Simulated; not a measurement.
# ScAs: no result

ScAs is taken as an experimental structure (space group Fm-3m), 2 atoms in the cell. Source: COD entry 9008711; it may be a high-temperature, high-pressure or metastable form.

Theory: development build ahead of 0.2.0, DFT, r2SCAN, PAW, plane waves, scalar-relativistic.

```yaml
crystal:
  lattice:
    - [0.0, 2.7435, 2.7435]
    - [2.7435, 0.0, 2.7435]
    - [2.7435, 2.7435, 0.0]
  atoms:
    - { symbol: Sc, position: [0.0, 0.0, 0.0] }
    - { symbol: As, position: [0.5, 0.5, 0.5] }
hamiltonian:
  xc: r2scan
  pseudopotentials: { kind: paw }
basis:
  ecutwfc: 500
kpoints:
  mp_grid: { grid: [7, 7, 7] }
scf:
  occupations: { method: gaussian, width: 0.05 }
  lower_state_search: "off"
  algorithm: density_mixing
  max_iter: 30
  mixing: { algorithm: anderson, ndim: 1, beta: 0.2, preconditioner: kerker }
output:
  forces: true
  stress: true
```

The starting density is a sum of atomic densities corrected by a trained network, so it is already close to self-consistency.

The run was started with:
```sh
dft run input.yaml --threads 2 --pin off --max-ram 5120MiB --backend cpu --events-out ev --progress --plain --runs-dir out
```

It took 4.7 s on 2 threads of Arm Neoverse V1 (shared host), peak memory 0.35 GiB.

```csv
iteration,Harris–Foulkes energy + 7009 (eV),largest residual (eV)
1,0.6384,1.41e-01
2,0.6022,9.22e-02
3,0.6128,5.00e-02
4,0.6179,2.76e-02
5,0.6204,1.56e-02
6,0.6217,9.19e-03
9,0.6227,2.29e-03
12,0.6228,7.25e-04
14,0.6227,3.67e-04
17,0.6227,1.44e-04
19,0.6227,7.94e-05
22,0.6227,3.38e-05
25,0.6227,1.48e-05
26,0.6227,1.13e-05
27,0.6227,8.64e-06
28,0.6227,6.62e-06
29,0.6227,5.09e-06
30,0.6227,3.92e-06
```

The run ends with: did not converge after 30 iterations: dr2 = 3.92e-6 (threshold 1.00e-7), under the density mixer `anderson` [...]

Problem. Diagnose the failure and say what to change.

Solution. The residual is still falling at the end, but too slowly: by 4.6 decades in 30 iterations (from 1.4e-01 to 3.9e-06 eV); the run has run out of iterations. The setting at fault is “linear mixing, β 0.2, Kerker”: with the default settings (MSR1 mixing, preconditioner none) the same cell converges in 8 iterations, with no gap on the k-mesh. With simple mixing and a small β each step removes only a small part of the error. Changes that cure it: preconditioner removed (26 iterations); mixing history raised to 8 (11 iterations); β raised to 0.5 (18 iterations); iteration limit raised to 200 (45 iterations).
